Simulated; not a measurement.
Sb under changes of volume

One of the cells (29.904 Å³/atom); the others are scaled copies at fixed shape and fractional positions:

```xyz
2
Lattice="3.1224 0.0000 0.0000 0.0000 4.3475 0.0000 -0.0389 0.0000 4.4059" Properties=species:S:1:pos:R:3 pbc="T T T"
Sb    0.0262    1.0869    1.0625
Sb    3.0573    3.2606    3.3433
```

This isn't the form of Sb at room conditions, which is rhombohedral.

| Item | Value |
| --- | --- |
| Program | unnamed code |
| Functional | r2SCAN |
| Potentials or basis | all-electron LAPW, scalar-relativistic |
| Cutoff | 204 eV (chosen from the basis error) |
| Basis error allowed | 0.001 eV/atom |
| k mesh | 9 × 6 × 6 |
| Occupations | fermi-dirac, width 0.05 eV |
| Spin | no spin polarisation |

```tsv
volume (Å³/atom)	energy over the lowest point (meV/atom)	pressure (GPa)	largest force (eV/Å)
28.110	12.37	3.1	0.135
28.708	3.58	1.7	0.097
29.306	0.00	0.4	0.064
29.904	0.99	-0.8	0.046
30.502	6.02	-1.8	0.051
31.100	?	?	?
31.698	26.45	-3.6	0.091
```

Question: What does the run at 31.100 Å³/atom give?

Answer: Energy over the lowest point 14.65 meV/atom; pressure -2.7 GPa; largest force 0.069 eV/Å.

Worked out: A Birch-Murnaghan fit of order 3 (a polynomial in V^(-2/3)) to the other rows has its minimum at 29.47 Å³/atom with B0 = V·E''(V) = 58 GPa and B' = 5.1 at fixed shape and positions, which overstates the stiffness. It gives 14.65 meV/atom at 31.100 Å³/atom, against the run's 14.65, and -dE/dV = -2.8 GPa, against -2.7.

Energies are extrapolated to zero smearing.

Timing: 7 timed runs behind this (r2SCAN single point; inputs of 2 atoms) took 30 to 44 s of wall time each (median 36 s), on one thread of Intel Xeon at 2.7 GHz. Launch command: `dft run input.yaml --threads 1 --pin off --max-ram 3072MiB --backend cpu --events-out ev --progress --plain --runs-dir out`. The hosts were shared, so the times are rough. The program was a development build.
